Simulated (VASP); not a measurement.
# Sb2S3 (Stibnite) (Pnma) in VASP: notebook

The runs below take Sb2S3 (Stibnite) through relaxation of cell and atoms, with PBEsol.

Everything below comes from runs of VASP 6.6.1. Logs are shortened: lines on timing, memory, paths and dates and some standing lists are left out, and cuts for length are marked.

## Step 1: The crystal as given

It takes space group Pnma (No. 62, orthorhombic). The conventional cell has a = 11.311 Å, b = 3.839 Å, c = 11.223 Å, α = 90.00°, β = 90.00°, γ = 90.00°. Around Sb (site symmetry m) lie 3 S at 2.52 to 2.54 Å. Around Sb (site symmetry m) lie 3 S at 2.46 to 2.68 Å. S (site symmetry m) is surrounded by 3 Sb at 2.52 to 2.68 Å. S (site symmetry m) is surrounded by 1 Sb at 2.46 Å. S (site symmetry m) has 2 Sb at 2.54 Å as nearest neighbours.

## Step 2: Relaxation of cell and atoms, PBEsol

The input, INCAR:

```
SYSTEM = Sb2S3
PREC = Accurate ; ENCUT = 600
EDIFF = 1E-6 ; ISMEAR = 0
SIGMA = 0.03 ; LREAL = .False.
LASPH = .True. ; NELM = 80
ALGO = Normal ; ISIF = 3
LWAVE = .False. ; LCHARG = .False.
GGA = PS ; IBRION = 2
NSW = 90 ; EDIFFG = -0.01
KPAR = 4
```

The input, KPOINTS:

```
regular mesh
0
Gamma
  4 8 4
  0 0 0
```

The input, POSCAR:

```
Sb2S3
1.0
   11.3110000000      0.0000000000      0.0000000000
    0.0000000000      3.8389000000      0.0000000000
    0.0000000000      0.0000000000     11.2230000000
Sb S
8 12
Direct
    0.4706100000      0.2500000000      0.3259500000
    0.0293900000      0.7500000000      0.8259500000
    0.9706100000      0.2500000000      0.1740500000
    0.5293900000      0.7500000000      0.6740500000
    0.3505900000      0.7500000000      0.0360200000
    0.1494100000      0.2500000000      0.5360200000
    0.8505900000      0.7500000000      0.4639800000
    0.6494100000      0.2500000000      0.9639800000
    0.2921400000      0.2500000000      0.1918100000
    0.2078600000      0.7500000000      0.6918100000
    0.7921400000      0.2500000000      0.3081900000
    0.7078600000      0.7500000000      0.8081900000
    0.5498000000      0.7500000000      0.1230000000
    0.9502000000      0.2500000000      0.6230000000
    0.0498000000      0.7500000000      0.3770000000
    0.4502000000      0.2500000000      0.8770000000
    0.3751000000      0.7500000000      0.4389000000
    0.1249000000      0.2500000000      0.9389000000
    0.8751000000      0.7500000000      0.0611000000
    0.6249000000      0.2500000000      0.5611000000
```

Potentials or basis: VASP PAW PBE potentials, release 64 (Sb, S).

Command:

```
cat potpaw_PBE.64/Sb/POTCAR potpaw_PBE.64/S/POTCAR > POTCAR
mpirun -np 4 vasp_std > vasp.out
```

OUTCAR:

```text
SYSTEM = Sb2S3
   PREC = Accurate
   ENCUT = 600
   EDIFF = 1E-6
   ISMEAR = 0
   LREAL = .False.
   LASPH = .True.
   NELM = 80
   ISIF = 3
   GGA = PS
   IBRION = 2
   NSW = 90
   EDIFFG = -0.01

 ion  position               nearest neighbor table
   1  0.471  0.250  0.326-   9 2.52  17 2.54  17 2.54  13 3.11  13 3.11  20 3.16
   2  0.029  0.750  0.826-  10 2.52  18 2.54  18 2.54  14 3.11  14 3.11  19 3.16
   3  0.971  0.250  0.174-  11 2.52  19 2.54  19 2.54  15 3.11  15 3.11  18 3.16
   4  0.529  0.750  0.674-  12 2.52  20 2.54  20 2.54  16 3.11  16 3.11  17 3.16
   5  0.351  0.750  0.036-  13 2.46   9 2.68   9 2.68  16 2.85  16 2.85
   6  0.149  0.250  0.536-  14 2.46  10 2.68  10 2.68  15 2.85  15 2.85
   7  0.851  0.750  0.464-  15 2.46  11 2.68  11 2.68  14 2.85  14 2.85
   8  0.649  0.250  0.964-  16 2.46  12 2.68  12 2.68  13 2.85  13 2.85
   9  0.292  0.250  0.192-   1 2.52   5 2.68   5 2.68
  10  0.208  0.750  0.692-   2 2.52   6 2.68   6 2.68
  11  0.792  0.250  0.308-   3 2.52   7 2.68   7 2.68
  12  0.708  0.750  0.808-   4 2.52   8 2.68   8 2.68
  13  0.550  0.750  0.123-   5 2.46   8 2.85   8 2.85   1 3.11   1 3.11
  14  0.950  0.250  0.623-   6 2.46   7 2.85   7 2.85   2 3.11   2 3.11
  15  0.050  0.750  0.377-   7 2.46   6 2.85   6 2.85   3 3.11   3 3.11
  16  0.450  0.250  0.877-   8 2.46   5 2.85   5 2.85   4 3.11   4 3.11
  17  0.375  0.750  0.439-   1 2.54   1 2.54   4 3.16
  18  0.125  0.250  0.939-   2 2.54   2 2.54   3 3.16
  19  0.875  0.750  0.061-   3 2.54   3 2.54   2 3.16
  20  0.625  0.250  0.561-   4 2.54   4 2.54   1 3.16

  LATTYP: Found a simple orthorhombic cell.
 ALAT       =     3.8389000000
 B/A-ratio  =     2.9234937091
 C/A-ratio  =     2.9464169424

  Lattice vectors:

 A1 = (   0.0000000000,   3.8389000000,   0.0000000000)
 A2 = (   0.0000000000,   0.0000000000,  11.2230000000)
 A3 = (  11.3110000000,   0.0000000000,   0.0000000000)

Analysis of symmetry for initial positions (statically):
=====================================================================
 Subroutine PRICEL returns:
 Original cell was already a primitive cell.

 Routine SETGRP: Setting up the symmetry group for a
 simple orthorhombic supercell.

 Subroutine GETGRP returns: Found  8 space group operations
 (whereof  2 operations were pure point group operations)
 out of a pool of  8 trial point group operations.

The static configuration has the point symmetry S_2 .
 The point group associated with its full space group is D_2h.

Analysis of symmetry for dynamics (positions and initial velocities):
=====================================================================
 Subroutine PRICEL returns:
 Original cell was already a primitive cell.

 Routine SETGRP: Setting up the symmetry group for a
 simple orthorhombic supercell.

 Subroutine GETGRP returns: Found  8 space group operations
 (whereof  2 operations were pure point group operations)
 out of a pool of  8 trial point group operations.

The dynamic configuration has the point symmetry S_2 .
 The point group associated with its full space group is D_2h.

 Subroutine INISYM returns: Found  8 space group operations
 (whereof  2 operations are pure point group operations),
 and found     1 'primitive' translations

----------------------------------------------------------------------------------------

                                     Primitive cell

  volume of cell :     487.3228

  direct lattice vectors                    reciprocal lattice vectors
    11.311000000  0.000000000  0.000000000     0.088409513  0.000000000  0.000000000
     0.000000000  3.838900000  0.000000000     0.000000000  0.260491287  0.000000000
     0.000000000  0.000000000 11.223000000     0.000000000  0.000000000  0.089102735

  length of vectors
    11.311000000  3.838900000 11.223000000     0.088409513  0.260491287  0.089102735

  position of ions in fractional coordinates (direct lattice)
     0.470610000  0.250000000  0.325950000
     0.029390000  0.750000000  0.825950000
     0.970610000  0.250000000  0.174050000
     0.529390000  0.750000000  0.674050000
     0.350590000  0.750000000  0.036020000
     0.149410000  0.250000000  0.536020000
[... 12 lines left out ...]
     0.875100000  0.750000000  0.061100000
[... 38 lines left out ...]
     0.000000000  0.000000000  0.022275684     0.000000000  0.000000000  0.250000000

  Length of vectors
     0.022102378  0.032561411  0.022275684

  Shift w.r.t. Gamma in fractional coordinates (k-lattice)
     0.000000000  0.000000000  0.000000000

 Subroutine IBZKPT returns following result:
 ===========================================

 Found     45 irreducible k-points:

 Following reciprocal coordinates:
            Coordinates               Weight
  0.000000  0.000000  0.000000      1.000000
  0.250000  0.000000  0.000000      2.000000
  0.500000  0.000000  0.000000      1.000000
  0.000000  0.125000  0.000000      2.000000
  0.250000  0.125000  0.000000      4.000000
  0.500000  0.125000  0.000000      2.000000
[... 16 lines left out ...]
  0.250000  0.250000  0.250000      8.000000
  0.500000  0.250000  0.250000      4.000000
 [... further k-points ...]
   k-points           NKPTS =     45   k-points in BZ     NKDIM =     45   number of bands    NBANDS=     67
   number of dos      NEDOS =    301   number of ions     NIONS =     20
   total plane-waves  NPLWV = 259200
   dimension x,y,z NGX =    90 NGY =   32 NGZ =   90
   dimension x,y,z NGXF=   180 NGYF=   64 NGZF=  180
   ions per type =               8  12
   NGX,Y,Z   is equivalent  to a cutoff of  13.23, 13.86, 13.33 a.u.
   NGXF,Y,Z  is equivalent  to a cutoff of  26.46, 27.72, 26.66 a.u.
 SYSTEM =  Sb2S3
   PREC   = accura    normal or accurate (medium, high low for compatibility)
   ISTART =      0    job   : 0-new  1-cont  2-samecut
   ICHARG =      2    charge: 1-file 2-atom 10-const
   ISPIN  =      1    spin polarized calculation?
   LNONCOLLINEAR =      F non collinear calculations
   LSORBIT =      F    spin-orbit coupling
   LASPH  =      T    aspherical Exc in radial PAW
   ENCUT  =  600.0 eV  44.10 Ry    6.64 a.u.  22.59  7.67 22.42*2*pi/ulx,y,z
   NELM   =     80;   NELMIN=  2; NELMDL= -5     # of ELM steps
   EDIFF  = 0.1E-05   stopping-criterion for ELM
   LREAL  =      F    real-space projection
   EDIFFG = -.1E-01   stopping-criterion for IOM
   NSW    =     90    number of steps for IOM
   IBRION =      2    ionic relax: 0-MD 1-quasi-New 2-CG
   NFREE  =      1    steps in history (QN), initial steepest desc. (CG)
   ISIF   =      3    stress and relaxation
   ISYM   =      2    0-nonsym 1-usesym 2-fastsym
   POTIM  = 0.5000    time-step for ionic-motion
   TEBEG  =    0.0;   TEEND  =   0.0 temperature during run
   PSTRESS=    0.0 pullay stress
   NELECT =     112.0000    total number of electrons
   NUPDOWN=      -1.0000    fix difference up-down
   EMIN   =  10.00;   EMAX   =-10.00  energy-range for DOS
   EFERMI =   0.00;   METHOD = LEGACY
   ISMEAR =     0;   SIGMA  =   0.03  broadening in eV -4-tet -1-fermi 0-gaus
   EFERMI_NEDOS =   21; number of points for ismear=-14 and -15
   IALGO  =     38    algorithm
   IMIX   =      4    mixing-type and parameters
     AMIX     =   0.40;   BMIX     =  1.00
     AMIX_MAG =   1.60;   BMIX_MAG =  1.00
  volume/ion in A,a.u.               =      24.37       164.43
  Fermi-wavevector in a.u.,A,eV,Ry     =   1.002787  1.894992 13.681764  1.005581
  Thomas-Fermi vector in A             =   2.135296
   LORBIT       =      0    0 simple, 1 ext, 2 COOP (PROOUT), +10 PAW based schemes
   GGA     = PS    functional components
   LHFCALC =     F    Hartree Fock is set to
   AEXX    =    0.0000 exact exchange contribution
   IVDW    =     0    specifies the selected vdW correction
   LEPSILON=     F    determine dielectric tensor
   LRPA    =     F    only Hartree local field effects (RPA)
 conjugate gradient relaxation of ions
 non-spin polarized calculation
 Gauss-broadening in eV      SIGMA  =   0.03
  energy-cutoff  :      600.00
  volume of cell :      487.32
 maximum number of plane-waves:     16327
   NGX = 45   NGY = 15   NGZ = 45

--------------------------------------- Ionic step        1  -------------------------------------------

 number of electron     111.9999995 magnetization

 Free energy of the ion-electron system (eV)
  ---------------------------------------------------
  ext. energy  EPLUGINS =         0.00000000
  ---------------------------------------------------
  free energy    TOTEN  =       -94.79996636 eV

  energy without entropy =      -94.79996636  energy(sigma->0) =      -94.79996636

------------------------ aborting loop because EDIFF is reached ----------------------------------------

  FORCE on cell =-STRESS in cart. coord.  units (eV):
  Direction    XX          YY          ZZ          XY          YZ          ZX
  --------------------------------------------------------------------------------------
  -------------------------------------------------------------------------------------
  Total        1.3954358     -1.9362818     -2.4003688      0.0000000      0.0000000      0.0000000
  in kB        4.5877916     -6.3659376     -7.8917221      0.0000000      0.0000000      0.0000000
  external PRESSURE =      -3.2232893 kB  Pullay stress =       0.0000000 kB
[... 143 lines left out ...]
  FREE ENERGIE OF THE ION-ELECTRON SYSTEM (eV)
  ---------------------------------------------------
  free  energy   TOTEN  =       -94.8593563110 eV

  energy  without entropy=      -94.8593563110  energy(sigma->0) =      -94.85935631

[... ionic steps 4 to 12 ...]

--------------------------------------- Ionic step       13  -------------------------------------------

 number of electron     111.9999989 magnetization

------------------------ aborting loop because EDIFF is reached ----------------------------------------
[... 103 lines left out ...]
--------------------------------------- Ionic step       15  -------------------------------------------

 number of electron     111.9999990 magnetization

 Free energy of the ion-electron system (eV)
  ---------------------------------------------------
  ext. energy  EPLUGINS =         0.00000000
  ---------------------------------------------------
  free energy    TOTEN  =       -94.90831965 eV

  energy without entropy =      -94.90831965  energy(sigma->0) =      -94.90831965

 E-fermi :   5.6843     XC(G=0):  -9.7807

 val. band max:        5.5383514070   @ k =   0.0000   0.0000   0.0000
 cond. band min:       6.7155609689   @ k =   0.0000   0.0000   0.2500
 fundamental gap:      1.1772095619
 Fermi energy:         5.6842773264

 k-point     1 :       0.0000    0.0000    0.0000
  band No.  band energies     occupation
      1      -8.8858      2.00000
      2      -8.5702      2.00000
      3      -8.0985      2.00000
      4      -7.9741      2.00000
      5      -7.8756      2.00000
      6      -7.6076      2.00000
[... 1669 lines left out ...]
     66       8.6743      0.00000
     67       8.8987      0.00000

 [... further k-points ...]
[... 5 lines left out ...]
  --------------------------------------------------------------------------------------
  -------------------------------------------------------------------------------------
  Total       -0.0027080     -0.1352227     -0.0797963      0.0000000      0.0000000      0.0000000
  in kB       -0.0091952     -0.4591671     -0.2709590      0.0000000      0.0000000      0.0000000
  external PRESSURE =      -0.2464405 kB  Pullay stress =       0.0000000 kB
[... 35 lines left out ...]
  FREE ENERGIE OF THE ION-ELECTRON SYSTEM (eV)
  ---------------------------------------------------
  free  energy   TOTEN  =       -94.9083196453 eV

  energy  without entropy=      -94.9083196453  energy(sigma->0) =      -94.90831965

 reached required accuracy - stopping structural energy minimisation
```

Wall time 89 min (4 MPI ranks of AMD EPYC 7R43 (Zen 3), shared host); peak memory 1.5 GiB.

What came out:

- Free energy: -94.9083 eV
- Relaxed volume: 23.59 Å³/atom
- Relaxed cell: a = 11.285 Å, b = 3.830 Å, c = 10.918 Å, α = 90.00°, β = 90.00°, γ = 90.00°
- Space group after relaxing (to 0.05 Å): Pnma (No. 62)
- Energy gained by relaxing: 5.4 meV/atom
- Ionic steps: 15
- Pressure after relaxing: 0.0 GPa
- Largest force after relaxing: 0.008 eV/Å
- Band gap on the k mesh: 1.18 eV, indirect (least direct gap 1.19 eV)

Forces in eV/Å, atoms in the order of the input:
```
Sb   0.002  0.000  0.007
Sb  -0.002  0.000  0.007
Sb   0.002  0.000 -0.007
Sb  -0.002  0.000 -0.007
Sb  -0.002  0.000 -0.003
Sb   0.002  0.000 -0.003
Sb  -0.002  0.000  0.003
Sb   0.002  0.000  0.003
S   -0.006  0.000 -0.001
S    0.006  0.000 -0.001
S   -0.006  0.000  0.001
S    0.006  0.000  0.001
S    0.003  0.000 -0.007
S   -0.003  0.000 -0.007
S    0.003  0.000  0.007
S   -0.003  0.000  0.007
S    0.007  0.000 -0.004
S   -0.007  0.000 -0.004
S    0.007  0.000  0.004
S   -0.007  0.000  0.004
```

The path:
| step | energy change (eV) | largest force (eV/Å) | pressure (GPa) | volume (Å³) |
| --- | --- | --- | --- | --- |
| 1 | 0.0000 | 0.2717 | -0.32 | 487.32 |
| 2 | -0.0489 | 0.1533 | -0.30 | 483.86 |
| 3 | -0.0594 | 0.1583 | -0.25 | 481.32 |
| 4 | -0.0800 | 0.1252 | 0.11 | 476.82 |
| 5 | -0.0827 | 0.1729 | 0.31 | 474.48 |
| 6 | -0.0958 | 0.1301 | -0.19 | 474.88 |
| 7 | -0.0960 | 0.1329 | -0.26 | 474.94 |
| 8 | -0.1049 | 0.0590 | 0.00 | 471.95 |
| 9 | -0.1050 | 0.0605 | 0.04 | 471.56 |
| 10 | -0.1067 | 0.0418 | 0.00 | 471.70 |
| 11 | -0.1074 | 0.0306 | -0.03 | 471.85 |
| 12 | -0.1080 | 0.0223 | 0.06 | 471.39 |
| 13 | -0.1080 | 0.0248 | 0.07 | 471.32 |
| 14 | -0.1083 | 0.0113 | 0.01 | 471.64 |
| 15 | -0.1084 | 0.0080 | -0.02 | 471.83 |

Final structure:
```yaml
crystal:
  lattice:
    - [11.28453, 0.00000, 0.00000]
    - [0.00000, 3.82962, 0.00000]
    - [0.00000, 0.00000, 10.91818]
  atoms:
    - { symbol: Sb, position: [0.47545, 0.25000, 0.32591] }
    - { symbol: Sb, position: [0.02455, 0.75000, 0.82591] }
    - { symbol: Sb, position: [0.97545, 0.25000, 0.17409] }
    - { symbol: Sb, position: [0.52455, 0.75000, 0.67409] }
    - { symbol: Sb, position: [0.34725, 0.75000, 0.03232] }
    - { symbol: Sb, position: [0.15275, 0.25000, 0.53232] }
    - { symbol: Sb, position: [0.84725, 0.75000, 0.46768] }
    - { symbol: Sb, position: [0.65275, 0.25000, 0.96768] }
    - { symbol: S, position: [0.29022, 0.25000, 0.19145] }
    - { symbol: S, position: [0.20978, 0.75000, 0.69145] }
    - { symbol: S, position: [0.79022, 0.25000, 0.30855] }
    - { symbol: S, position: [0.70978, 0.75000, 0.80855] }
    - { symbol: S, position: [0.54852, 0.75000, 0.12699] }
    - { symbol: S, position: [0.95148, 0.25000, 0.62699] }
    - { symbol: S, position: [0.04852, 0.75000, 0.37301] }
    - { symbol: S, position: [0.45148, 0.25000, 0.87301] }
    - { symbol: S, position: [0.37405, 0.75000, 0.44244] }
    - { symbol: S, position: [0.12595, 0.25000, 0.94244] }
    - { symbol: S, position: [0.87405, 0.75000, 0.05756] }
    - { symbol: S, position: [0.62595, 0.25000, 0.55756] }
```

Levels at points of the mesh, in eV from the valence-band top:
```
           k point  band 54  band 55  band 56  band 57  band 58  band 59
(0.00, 0.00, 0.00)    -0.22    -0.17     0.00     1.24     1.47     1.51
(0.50, 0.00, 0.00)    -0.18    -0.04    -0.04     1.44     1.44     1.71
(0.00, 0.50, 0.00)    -0.68    -0.12    -0.12     1.90     1.90     2.17
(0.50, 0.50, 0.00)    -0.41    -0.41    -0.41     2.13     2.13     2.13
(0.00, 0.00, 0.50)    -0.19    -0.13    -0.13     1.20     1.20     2.02
(0.50, 0.00, 0.50)    -0.37    -0.32    -0.32     1.27     1.27     2.02
(0.00, 0.50, 0.50)    -0.83    -0.52    -0.52     1.71     1.71     1.89
(0.50, 0.50, 0.50)    -0.86    -0.86    -0.86     1.93     1.93     1.93
```

Caveat: the PAW data sets were made with another functional, which shifts forces and pressure a little; spin-orbit coupling is left out, which moves the levels of the heavy elements.

[end of part 1 of 2]
